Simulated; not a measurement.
## CsAu: course of a relaxation

Computed with DFT r2SCAN, scalar-relativistic, plane waves, PAW. (500 eV cutoff, 8×8×8 k-mesh, Gaussian smearing of 0.02 eV, no spin polarisation)

What was changed: relaxed at 8 GPa.

Spin–orbit coupling is left out, which can shift energies with elements as heavy as these.

Other phases may be more stable at this pressure.

Command:

```bash
dft run input.yaml --threads 1 --pin off --max-ram 2560MiB --backend cpu --events-out ev --progress --plain --runs-dir out
```

Input:

```yaml
crystal:
  lattice:
    - [3.9631964527, 0.0, 0.0]
    - [0.0, 3.9631964527, 0.0]
    - [0.0, 0.0, 3.9631964527]
  atoms:
    - { symbol: Cs, position: [0.5, 0.5, 0.5] }
    - { symbol: Au, position: [0.0, 0.0, 0.0] }
basis:
  ecutwfc: 500
kpoints:
  mp_grid: { grid: [8, 8, 8] }
hamiltonian:
  xc: r2scan
scf:
  occupations: { method: gaussian, width: 0.02 }
output:
  forces: true
  stress: true
  eigenvalues: true
relax:
  adjacent_minimum: "off"
  f_tol: 0.008
  max_steps: 50
  cell: { stress_tol: 0.08, p_target: 8.0 }
```

F is the free energy. Steps run on the plane waves of an earlier cell, but the last one, and at times one on the way, on a freshly chosen basis, so a repeated geometry can differ a little in energy. The relaxation lowers the enthalpy F + PV at the target pressure, so F itself can rise.

Steps:

```csv
step,F − F(1) (eV),largest force component (eV/Å),V (Å³/atom),P (GPa)
1,0.0000,0.000,31.125,5.64
2,0.1511,0.000,29.359,8.25
3,0.1347,0.000,29.522,7.98
4,0.1351,0.000,29.522,7.97
```

Relaxed structure:

```xyz
2
Lattice="3.8939 0.0000 0.0000 0.0000 3.8939 0.0000 0.0000 0.0000 3.8939" Properties=species:S:1:pos:R:3 pbc="T T T"
Cs    1.9470    1.9470    1.9470
Au    0.0000    0.0000    0.0000
```

The structure is cubic, space group Pm-3m (No. 221). Conventional cell: a = 3.894 Å, b = 3.894 Å, c = 3.894 Å, α = 90.00°, β = 90.00°, γ = 90.00°. Cs (site symmetry m-3m) has 8 Au at 3.37 Å as nearest neighbours. Around Au (site symmetry m-3m) lie 8 Cs at 3.37 Å.

The run converged. Time: 20 s on 1 thread of Arm Neoverse V2, on a shared host, peak memory 0.48 GiB.